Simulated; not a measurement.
Response of ZrN to small distortions

```yaml
crystal:
  lattice:
    - [0.00000, 2.28423, 2.28423]
    - [2.28423, 0.00000, 2.28423]
    - [2.28423, 2.28423, 0.00000]
  atoms:
    - { symbol: Zr, position: [0.00000, 0.00000, 0.00000] }
    - { symbol: N, position: [0.50000, 0.50000, 0.50000] }
```

Atoms are numbered in the order listed.

The cell comes from COD entry 4303945, which wasn't checked; take it as a given geometry.

Spin polarisation is left out, and whether a magnetic state lies lower isn't shown here.

Method: DFT, LDA, PAW with the program's default frozen-core files, scalar-relativistic.

Numerical set-up: a Γ-centred 9×9×9 k mesh, Fermi–Dirac smearing of 0.03 eV, cutoff 420 eV, no spin polarisation; the PAW files were made with PBE, and the program remakes their frozen cores for this functional.

The unchanged cell is at -7.73 GPa.

In a metal, stresses and small energies carry noise from the k mesh.

x, y and z are the Cartesian axes of the cell as listed; fractional coordinates follow a strain, and an engineering shear is twice the off-diagonal strain component.

One change gave: energy change +1.0 meV/atom; stress change (xx, yy, zz, yz, xz, xy) 0.00, 0.00, 0.00, -0.95, -0.95, -0.95 GPa, compression positive. Which change was it?
A. equal xy, yz and zx engineering shear strains of -1 %
B. equal xy, yz and zx engineering shear strains of +2 %
C. equal xy, yz and zx engineering shear strains of +1 %
D. equal xy, yz and zx engineering shear strains of -2 %

C. For equal xy, yz and zx engineering shear strains of -2 %: energy change +3.8 meV/atom; stress change (xx, yy, zz, yz, xz, xy) 0.01, 0.01, 0.01, 2.01, 2.01, 2.01 GPa, compression positive. For equal xy, yz and zx engineering shear strains of -1 %: energy change +0.8 meV/atom; stress change (xx, yy, zz, yz, xz, xy) 0.00, 0.00, 0.00, 0.81, 0.81, 0.81 GPa, compression positive. For equal xy, yz and zx engineering shear strains of +2 %: energy change +4.3 meV/atom; stress change (xx, yy, zz, yz, xz, xy) 0.03, 0.03, 0.03, -2.21, -2.21, -2.21 GPa, compression positive.

Timing: 5 timed runs behind this (inputs of 2 atoms) took 2.3 to 16 s of wall time each (median 2.4 s), on one thread of Intel Xeon Platinum 8259CL (Skylake/Cascade Lake) or Intel Xeon Platinum 8488C (Sapphire Rapids). Launch command: `dft run input.yaml --threads 1 --pin off --max-ram 3072MiB --backend cpu --events-out ev --progress --plain --runs-dir out`. The hosts were shared, so the times are rough. The program was a development build.
